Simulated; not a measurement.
ZrS2: frozen normal mode

Theory: DFT PBE+D3(BJ), scalar-relativistic, plane waves, PAW. Cutoff 420 eV, Γ-centred 12×12×4 k-points, Gaussian smearing of 0.05 eV. No spin polarisation. Energies are free energies at this smearing, counted from the undisturbed cell; pressure is positive in compression.

The starting cell (relaxed at this level):

```yaml
crystal:
  lattice:
    - [3.63502, 0.00000, 0.00000]
    - [-1.81751, 3.14802, 0.00000]
    - [0.00000, 0.00000, 11.44549]
  atoms:
    - { symbol: Zr, position: [0.00000, 0.00000, 0.00000] }
    - { symbol: Zr, position: [0.00000, 0.00000, 0.50000] }
    - { symbol: S, position: [0.33333, 0.66667, 0.12762] }
    - { symbol: S, position: [0.33333, 0.66667, 0.62762] }
    - { symbol: S, position: [0.66667, 0.33333, 0.37238] }
    - { symbol: S, position: [0.66667, 0.33333, 0.87238] }
```

A zone-centre mode of this cell is frozen in: each atom moves by x times its row below, so x is the largest displacement.
```
atom ux uy uz
 Zr1   1.000  0.000  0.000
 Zr2  -1.000  0.000  0.000
  S3   0.936  0.000  0.000
  S4  -0.936  0.000  0.000
  S5  -0.936  0.000  0.000
  S6   0.936  0.000  0.000
```

```
  x (Å)  ΔE (meV/cell) force along the mode (eV/Å) pressure (GPa) gap on the mesh (eV)
-0.4000           81.6                         0.36             0.3                  0.49
-0.2000           22.4                         0.22             0.0                  0.62
 0.0000            0.0                         0.00             0.0                  0.66
 0.0500              ?                        -0.06             0.0                     ?
 0.1000            5.7                        -0.11             0.0                  0.65
 0.1500           12.7                        -0.17             0.0                  0.64
 0.2500              ?                        -0.26               ?                  0.60
 0.3000           48.4                        -0.30             0.1                  0.57
 0.3500           64.3                        -0.33             0.2                  0.53
```

By symmetry 0.4000 repeats -0.4000, -0.3000 repeats 0.3000, 0.2000 repeats -0.2000, -0.1000 repeats 0.1000 in energy; the slope of the energy along the path changes sign there.

**Question.** Give the withheld values.

**Answer.** ΔE (meV/cell) at x (Å) = 0.0500: 1.4; gap on the mesh (eV) at x (Å) = 0.0500: 0.66; ΔE (meV/cell) at x (Å) = 0.2500: 34.3; pressure (GPa) at x (Å) = 0.2500: 0.1.

Cost: 9 runs of about 4.7 core-minutes in all, on AMD EPYC 7R43 (Zen 3) (shared hosts).